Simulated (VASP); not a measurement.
# PtS (P4_2/mmc) in VASP: notebook

One crystal, PtS, is run at these levels: PBE; tasks: single point, relaxation of cell and atoms.

All numbers are computed with VASP 6.6.1; they aren't measurements. Logs are shortened: lines on timing, memory, paths and dates and some standing lists are left out, and cuts for length are marked.

### Step 1. Starting point

The structure is tetragonal, space group P4_2/mmc (No. 131). Conventional cell: a = 3.532 Å, b = 3.532 Å, c = 6.112 Å, α = 90.00°, β = 90.00°, γ = 90.00°. Around Pt (site symmetry mmm) lie 4 S at 2.34 Å. S (site symmetry -4m2) has 4 Pt at 2.34 Å as nearest neighbours.

The cell comes from a database or a generator and needn't be the stable form of this composition.

### Step 2. Single point, PBE

File INCAR:

```
  ALGO = Fast
  EDIFF = 1E-6
  ENCUT = 520
  GGA = PE
  ISIF = 2
  ISMEAR = 0
  LASPH = T
  LCHARG = F
  LREAL = F
  LWAVE = F
  NBANDS = 24
  NELM = 100
  PREC = Accurate
  SIGMA = 0.02
```

File KPOINTS:

```
k-points
0
Gamma
  10 10 6
```

File POSCAR:

```
PtS
1.0
    3.5315841840      0.0000000000      0.0000000000
    0.0000000000      3.5315841840      0.0000000000
    0.0000000000      0.0000000000      6.1122473676
Pt S
2 2
Direct
    0.5000000000      0.0000000000      0.5000000000
    0.0000000000      0.5000000000      0.0000000000
    0.0000000000      0.0000000000      0.7500000000
    0.0000000000      0.0000000000      0.2500000000
```

Potentials or basis: VASP PAW PBE potentials, release 64 (Pt, S).

The run is started by

```console
$ cat potpaw_PBE.64/Pt/POTCAR potpaw_PBE.64/S/POTCAR > POTCAR
$ mpirun -np 1 vasp_std > vasp.out
```

OUTCAR:

```text
EDIFF = 1E-6
   ENCUT = 520
   GGA = PE
   ISIF = 2
   ISMEAR = 0
   LASPH = T
   LREAL = F
   NELM = 100
   PREC = Accurate

 ion  position               nearest neighbor table
   1  0.500  0.000  0.500-   3 2.34   4 2.34   3 2.34   4 2.34
   2  0.000  0.500  0.000-   3 2.34   4 2.34   3 2.34   4 2.34
   3  0.000  0.000  0.750-   1 2.34   2 2.34   2 2.34   1 2.34
   4  0.000  0.000  0.250-   1 2.34   2 2.34   2 2.34   1 2.34

  LATTYP: Found a simple tetragonal cell.
 ALAT       =     3.5315841840
 C/A-ratio  =     1.7307381190

  Lattice vectors:

 A1 = (   3.5315841840,   0.0000000000,   0.0000000000)
 A2 = (   0.0000000000,   3.5315841840,   0.0000000000)
 A3 = (   0.0000000000,   0.0000000000,   6.1122473676)

Analysis of symmetry for initial positions (statically):
=====================================================================
 Subroutine PRICEL returns:
 Original cell was already a primitive cell.

 Routine SETGRP: Setting up the symmetry group for a
 simple tetragonal supercell.

 Subroutine GETGRP returns: Found 16 space group operations
 (whereof  8 operations were pure point group operations)
 out of a pool of 16 trial point group operations.

The static configuration has the point symmetry D_2h.
 The point group associated with its full space group is D_4h.

Analysis of symmetry for dynamics (positions and initial velocities):
=====================================================================
 Subroutine PRICEL returns:
 Original cell was already a primitive cell.

 Routine SETGRP: Setting up the symmetry group for a
 simple tetragonal supercell.

 Subroutine GETGRP returns: Found 16 space group operations
 (whereof  8 operations were pure point group operations)
 out of a pool of 16 trial point group operations.

The dynamic configuration has the point symmetry D_2h.
 The point group associated with its full space group is D_4h.

 Subroutine INISYM returns: Found 16 space group operations
 (whereof  8 operations are pure point group operations),
 and found     1 'primitive' translations

----------------------------------------------------------------------------------------

                                     Primitive cell

  volume of cell :      76.2325

  direct lattice vectors                    reciprocal lattice vectors
     3.531584184  0.000000000  0.000000000     0.283159044  0.000000000  0.000000000
     0.000000000  3.531584184  0.000000000     0.000000000  0.283159044  0.000000000
     0.000000000  0.000000000  6.112247368     0.000000000  0.000000000  0.163605944

  length of vectors
     3.531584184  3.531584184  6.112247368     0.283159044  0.283159044  0.163605944

  position of ions in fractional coordinates (direct lattice)
     0.500000000  0.000000000  0.500000000
     0.000000000  0.500000000  0.000000000
     0.000000000  0.000000000  0.750000000
     0.000000000  0.000000000  0.250000000

  ion indices of the primitive-cell ions
   primitive index   ion index
                 1           1
                 2           2
                 3           3
                 4           4

----------------------------------------------------------------------------------------

 KPOINTS: k-points

Automatic generation of k-mesh.
 Grid dimensions read from file:
 generate k-points for:   10   10    6

 Generating k-lattice:

  Cartesian coordinates                     Fractional coordinates (reciprocal lattice)
     0.028315904  0.000000000  0.000000000     0.100000000  0.000000000  0.000000000
     0.000000000  0.028315904  0.000000000     0.000000000  0.100000000  0.000000000
     0.000000000  0.000000000  0.027267657     0.000000000  0.000000000  0.166666667

  Length of vectors
     0.028315904  0.028315904  0.027267657

  Shift w.r.t. Gamma in fractional coordinates (k-lattice)
     0.000000000  0.000000000  0.000000000

 Subroutine IBZKPT returns following result:
 ===========================================

 Found     84 irreducible k-points:

 Following reciprocal coordinates:
            Coordinates               Weight
  0.000000  0.000000  0.000000      1.000000
  0.100000  0.000000  0.000000      4.000000
  0.200000  0.000000  0.000000      4.000000
  0.300000  0.000000  0.000000      4.000000
  0.400000  0.000000  0.000000      4.000000
  0.500000  0.000000  0.000000      2.000000
[... 16 lines left out ...]
  0.100000  0.000000  0.166667      8.000000
  0.200000  0.000000  0.166667      8.000000
 [... further k-points ...]
   k-points           NKPTS =     84   k-points in BZ     NKDIM =     84   number of bands    NBANDS=     24
   number of dos      NEDOS =    301   number of ions     NIONS =      4
   total plane-waves  NPLWV =  37632
   dimension x,y,z NGX =    28 NGY =   28 NGZ =   48
   dimension x,y,z NGXF=    56 NGYF=   56 NGZF=   96
   ions per type =               2   2
   NGX,Y,Z   is equivalent  to a cutoff of  13.18, 13.18, 13.06 a.u.
   NGXF,Y,Z  is equivalent  to a cutoff of  26.36, 26.36, 26.11 a.u.
 SYSTEM =  unknown system
   PREC   = accura    normal or accurate (medium, high low for compatibility)
   ISTART =      0    job   : 0-new  1-cont  2-samecut
   ICHARG =      2    charge: 1-file 2-atom 10-const
   ISPIN  =      1    spin polarized calculation?
   LNONCOLLINEAR =      F non collinear calculations
   LSORBIT =      F    spin-orbit coupling
   LASPH  =      T    aspherical Exc in radial PAW
   ENCUT  =  520.0 eV  38.22 Ry    6.18 a.u.   6.57  6.57 11.36*2*pi/ulx,y,z
   NELM   =    100;   NELMIN=  2; NELMDL= -5     # of ELM steps
   EDIFF  = 0.1E-05   stopping-criterion for ELM
   LREAL  =      F    real-space projection
   EDIFFG = 0.1E-04   stopping-criterion for IOM
   NSW    =      0    number of steps for IOM
   IBRION =     -1    ionic relax: 0-MD 1-quasi-New 2-CG
   NFREE  =      0    steps in history (QN), initial steepest desc. (CG)
   ISIF   =      2    stress and relaxation
   ISYM   =      2    0-nonsym 1-usesym 2-fastsym
   POTIM  = 0.5000    time-step for ionic-motion
   TEBEG  =    0.0;   TEEND  =   0.0 temperature during run
   PSTRESS=    0.0 pullay stress
   NELECT =      32.0000    total number of electrons
   NUPDOWN=      -1.0000    fix difference up-down
   EMIN   =  10.00;   EMAX   =-10.00  energy-range for DOS
   EFERMI =   0.00;   METHOD = LEGACY
   ISMEAR =     0;   SIGMA  =   0.02  broadening in eV -4-tet -1-fermi 0-gaus
   EFERMI_NEDOS =   21; number of points for ismear=-14 and -15
   IALGO  =     68    algorithm
   IMIX   =      4    mixing-type and parameters
     AMIX     =   0.40;   BMIX     =  1.00
     AMIX_MAG =   1.60;   BMIX_MAG =  1.00
  volume/ion in A,a.u.               =      19.06       128.61
  Fermi-wavevector in a.u.,A,eV,Ry     =   1.225777  2.316383 20.443152  1.502529
  Thomas-Fermi vector in A             =   2.360802
   LORBIT       =      0    0 simple, 1 ext, 2 COOP (PROOUT), +10 PAW based schemes
   GGA     = PE    functional components
   LHFCALC =     F    Hartree Fock is set to
   AEXX    =    0.0000 exact exchange contribution
   IVDW    =     0    specifies the selected vdW correction
   LEPSILON=     F    determine dielectric tensor
   LRPA    =     F    only Hartree local field effects (RPA)
 non-spin polarized calculation
 RMM-DIIS sequential band-by-band and
 Gauss-broadening in eV      SIGMA  =   0.02
  energy-cutoff  :      520.00
  volume of cell :       76.23
 maximum number of plane-waves:      2087
 NGX is ok and might be reduce to    28
   NGX = 13   NGY = 13   NGZ = 23

 number of electron      32.0000000 magnetization

 Free energy of the ion-electron system (eV)
  ---------------------------------------------------
  ext. energy  EPLUGINS =         0.00000000
  ---------------------------------------------------
  free energy    TOTEN  =       -22.15733984 eV

  energy without entropy =      -22.15733984  energy(sigma->0) =      -22.15733984

 E-fermi :   6.5452     XC(G=0): -10.7283

 val. band max:        6.4027836495   @ k =   0.5000   0.5000   0.0000
 cond. band min:       6.7528339909   @ k =   0.5000   0.5000   0.0000
 fundamental gap:      0.3500503413
 Fermi energy:         6.5451563038

 k-point     1 :       0.0000    0.0000    0.0000
  band No.  band energies     occupation
      1      -8.8555      2.00000
      2      -6.7563      2.00000
      3      -2.2241      2.00000
      4       0.2715      2.00000
      5       0.2715      2.00000
      6       2.3133      2.00000
[... 16 lines left out ...]
     23      13.9938      0.00000
     24      13.9938      0.00000

 k-point     2 :       0.1000    0.0000    0.0000
  band No.  band energies     occupation
      1      -8.7871      2.00000
      2      -6.7777      2.00000
      3      -2.1289      2.00000
      4       0.2926      2.00000
      5       0.3117      2.00000
      6       2.1884      2.00000
[... 16 lines left out ...]
     23      14.0427      0.00000
     24      14.1548      0.00000

 k-point     3 :       0.2000    0.0000    0.0000
  band No.  band energies     occupation
      1      -8.5997      2.00000
      2      -6.8338      2.00000
      3      -1.8624      2.00000
      4       0.3488      2.00000
      5       0.4478      2.00000
      6       1.4385      2.00000
[... 16 lines left out ...]
     23      14.5804      0.00000
     24      15.1101      0.00000

 k-point     4 :       0.3000    0.0000    0.0000
  band No.  band energies     occupation
      1      -8.3487      2.00000
      2      -6.9029      2.00000
      3      -1.4850      2.00000
      4       0.4204      2.00000
      5       0.5335      2.00000
      6       0.7050      2.00000
[... 16 lines left out ...]
     23      15.0748      0.00000
     24      16.2825      0.00000

 k-point     5 :       0.4000    0.0000    0.0000
  band No.  band energies     occupation
      1      -8.1263      2.00000
      2      -6.9586      2.00000
      3      -1.0924      2.00000
      4      -0.1835      2.00000
      5       0.4803      2.00000
      6       1.0719      2.00000
[... 16 lines left out ...]
     23      15.2978      0.00000
     24      16.0696      0.00000

 k-point     6 :       0.5000    0.0000    0.0000
  band No.  band energies     occupation
      1      -8.0358      2.00000
      2      -6.9798      2.00000
      3      -0.8177      2.00000
      4      -0.5629      2.00000
      5       0.5036      2.00000
      6       1.3402      2.00000
[... 16 lines left out ...]
     23      15.2873      0.00000
     24      15.9314      0.00000
[... 379 lines left out ...]
 k-point    21 :       0.5000    0.5000    0.0000
  band No.  band energies     occupation
      1      -7.1733      2.00000
      2      -7.0983      2.00000
      3      -0.4825      2.00000
      4      -0.4825      2.00000
      5       0.5182      2.00000
      6       1.0888      2.00000
[... 16 lines left out ...]
     23      13.6476      0.00000
     24      15.8772      0.00000

 k-point    22 :       0.0000    0.0000    0.1667
  band No.  band energies     occupation
      1      -8.7601      2.00000
      2      -6.9877      2.00000
      3      -1.8493      2.00000
      4       0.2847      2.00000
      5       0.2847      2.00000
      6       2.1024      2.00000
[... 16 lines left out ...]
     23      14.5488      0.00000
     24      14.5488      0.00000

 k-point    23 :       0.1000    0.0000    0.1667
  band No.  band energies     occupation
      1      -8.6946      2.00000
      2      -6.9935      2.00000
      3      -1.7809      2.00000
      4       0.3001      2.00000
      5       0.3242      2.00000
      6       2.0700      2.00000
[... 16 lines left out ...]
     23      14.2952      0.00000
     24      14.6670      0.00000

 k-point    24 :       0.2000    0.0000    0.1667
  band No.  band energies     occupation
      1      -8.5179      2.00000
      2      -7.0060      2.00000
      3      -1.5899      2.00000
      4       0.3400      2.00000
      5       0.4700      2.00000
      6       1.4338      2.00000
[... 16 lines left out ...]
     23      14.9741      0.00000
     24      14.9951      0.00000

 [... further k-points ...]

------------------------ aborting loop because EDIFF is reached ----------------------------------------

  FORCE on cell =-STRESS in cart. coord.  units (eV):
  Direction    XX          YY          ZZ          XY          YZ          ZX
  --------------------------------------------------------------------------------------
  -------------------------------------------------------------------------------------
  Total       -0.1302696     -0.1302696     -0.1698359      0.0000000      0.0000000      0.0000000
  in kB       -2.7378754     -2.7378754     -3.5694391      0.0000000      0.0000000      0.0000000
  external PRESSURE =      -3.0150633 kB  Pullay stress =       0.0000000 kB

 VOLUME and BASIS-vectors are now :
 -----------------------------------------------------------------------------
  energy-cutoff  :      520.00
  volume of cell :       76.23
      direct lattice vectors                 reciprocal lattice vectors
     3.531584184  0.000000000  0.000000000     0.283159044  0.000000000  0.000000000
     0.000000000  3.531584184  0.000000000     0.000000000  0.283159044  0.000000000
     0.000000000  0.000000000  6.112247368     0.000000000  0.000000000  0.163605944

 POSITION                                       TOTAL-FORCE (eV/Angst)
 -----------------------------------------------------------------------------------
      1.76579      0.00000      3.05612         0.000000      0.000000     -0.000000
      0.00000      1.76579      0.00000         0.000000      0.000000     -0.000000
      0.00000      0.00000      4.58419         0.000000      0.000000     -0.000000
      0.00000      0.00000      1.52806        -0.000000     -0.000000      0.000000
 -----------------------------------------------------------------------------------
    total drift:                                0.000000      0.000000      0.000000

  FREE ENERGIE OF THE ION-ELECTRON SYSTEM (eV)
  ---------------------------------------------------
  free  energy   TOTEN  =       -22.1573398414 eV

  energy  without entropy=      -22.1573398414  energy(sigma->0) =      -22.15733984
```

Run time: 71 s. Hardware: 1 thread of Intel Xeon Platinum 8559C (Emerald Rapids), shared host; peak memory 0.27 GiB.

Results:

| Item | Value |
| --- | --- |
| Free energy | -22.1573 eV |
| Pressure | -0.3 GPa |
| Band gap on the k mesh | 0.35 eV, direct |

Stress tensor (GPa, compression positive):
```
-0.27  0.00  0.00
 0.00 -0.27  0.00
 0.00  0.00 -0.36
```

Levels at points of the mesh, in eV from the valence-band top:
```csv
k point,band 14,band 15,band 16,band 17,band 18,band 19
"(0.00, 0.00, 0.00)",-1.76,-1.74,-1.36,3.35,3.35,3.51
"(0.50, 0.00, 0.00)",-0.88,-0.40,-0.36,1.53,2.59,2.70
"(0.50, 0.50, 0.00)",-1.76,0.00,0.00,0.35,1.47,4.08
"(0.00, 0.00, 0.50)",-1.90,-0.34,-0.34,1.48,1.48,5.56
"(0.50, 0.00, 0.50)",-1.77,-1.68,-0.49,1.97,3.38,3.96
"(0.50, 0.50, 0.50)",-1.04,-0.20,-0.20,1.58,1.58,3.47
```

Caveat: spin-orbit coupling is left out, which moves the levels of the heavy elements. A k mesh can miss the band edges.

(Part 1 of 2 ends here.)
